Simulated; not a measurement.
Computed with an electronic-structure code, DFT PBE, scalar-relativistic, plane waves, PAW. Settings: cutoff 420 eV, Γ-centred meshes spaced at most about 0.3 Å⁻¹, and about 0.25 Å⁻¹ or finer for metals (2π included), Gaussian smearing. No spin polarisation in the final relaxations.

All energies are static (0 K, no zero-point motion).

Two forms of Hf3AlN were relaxed alike.

A.

```
CELL_PARAMETERS angstrom
3.06372 0.00000 0.00000
0.00000 3.06372 0.00000
0.00000 0.00000 10.22129
ATOMIC_POSITIONS crystal
Hf 0.00000 0.00000 0.81067
Hf 0.00000 0.00000 0.18933
Hf 0.00000 0.00000 0.50000
Al 0.50000 0.50000 0.00000
N 0.50000 0.50000 0.50000
```

B.

```
CELL_PARAMETERS angstrom
2.66348 1.53776 5.00633
-2.66348 1.53776 5.00633
0.00000 -3.07552 5.00633
ATOMIC_POSITIONS crystal
Hf 0.50000 0.50000 0.00000
Hf 0.00000 0.50000 0.50000
Hf 0.50000 0.00000 0.50000
Al 0.50000 0.50000 0.50000
N 0.00000 0.00000 0.00000
```

Question: Which would you expect to be lower, and how large is the difference?

Answer: A is lower, by 1.44 eV/atom. A has space group P4/mmm (No. 123), 19.2 Å³/atom and no gap on its mesh; B has space group R-3m (No. 166), 24.6 Å³/atom and no gap. Counting Al or Hf atoms around N (for each partner element, those within 1.25 times its shortest distance or 1.15 times the sum of covalent radii, where it is the nearest in units of that sum or under 1.3), A has N 4 and B has N 6. The denser one is the lower, and pressure would at first widen the difference. Both come from invented guesses. A third cell relaxed alike, in Cmcm (a Materials Project cell), lies 0.68 eV/atom below the lower of the two.

Spin–orbit coupling, which can matter for Hf, is left out. Cells relaxed within their symmetry can be saddle points.

Run times: 3 of the runs behind this (PBE cell relaxation; inputs of 5 to 10 atoms) took 2.6 to 19 min of wall time each, on one thread of Arm Neoverse V2. Launch command: `dft run input.yaml --threads 1 --pin off --max-ram 2560MiB --backend cpu --events-out ev --progress --plain --runs-dir out`. The hosts were shared, and the program was a development build.
